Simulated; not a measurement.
Runs of the program on SiO2. It takes space group Ima2 (No. 46, orthorhombic). Conventional cell: a = 10.217 Å, b = 7.958 Å, c = 4.957 Å, α = 90.00°, β = 90.00°, γ = 90.00°. Around Si (site symmetry 1) lie 4 O at 1.61 to 1.62 Å. Around O (site symmetry 2) lie 2 Si at 1.61 Å. O (site symmetry m) is surrounded by 2 Si at 1.62 Å. O (site symmetry 1) is surrounded by 2 Si at 1.62 Å.

```tsv
task	level	cell	k mesh	cutoff (eV)	mesh quality	gap on the mesh (eV)	pressure (GPa)	relaxed volume (Å³/atom)	largest force (eV/Å)
relaxation of cell and atoms	BLYP+D3(BJ)	relaxed	6 × 6 × 6	420	not flagged	5.73	0.0	(b)	-
single point	PBE	as given	2 × 2 × 2	420	coarse	5.73	3.0	-	0.41
single point	PBE	as given	6 × 6 × 6	600	not flagged	5.73	3.0	-	0.41
relaxation of cell and atoms	PBEsol	relaxed	6 × 6 × 6	420	not flagged	5.72	0.0	(a)	0.01
relaxation of cell and atoms	PBE+D3(BJ)	relaxed	6 × 6 × 6	420	not flagged	5.67	0.0	17.73	-
```

Alike in all rows: potentials or basis built-in PAW; no spin polarisation; smearing fermi-dirac 0.05 eV.

Q: Fill in the values left out.

A: (a) 18.06; (b) 17.65.

Caveats: some runs use coarse meshes; the plane-wave basis is chosen anew once the cell has moved, so the energies of steps on either side of that aren't comparable (some runs); the PAW data sets come from PBE, with cores solved anew for the run's functional, which leaves a small shift of forces and pressure (some runs).

A k mesh can miss the band edges.

Wall times with 12 atoms in the input: PBE single point (2 runs), 1.5 to 4.2 s each; PBE+D3(BJ) cell relaxation, 48 s; BLYP+D3(BJ) cell relaxation, 2.3 min; PBEsol cell relaxation, 2.9 min. They ran on 4 threads of AMD EPYC 9R45 (Zen 5) or Arm Neoverse V2. This isn't a like-for-like benchmark. The hosts were shared, so the times are rough. The program was a development build.
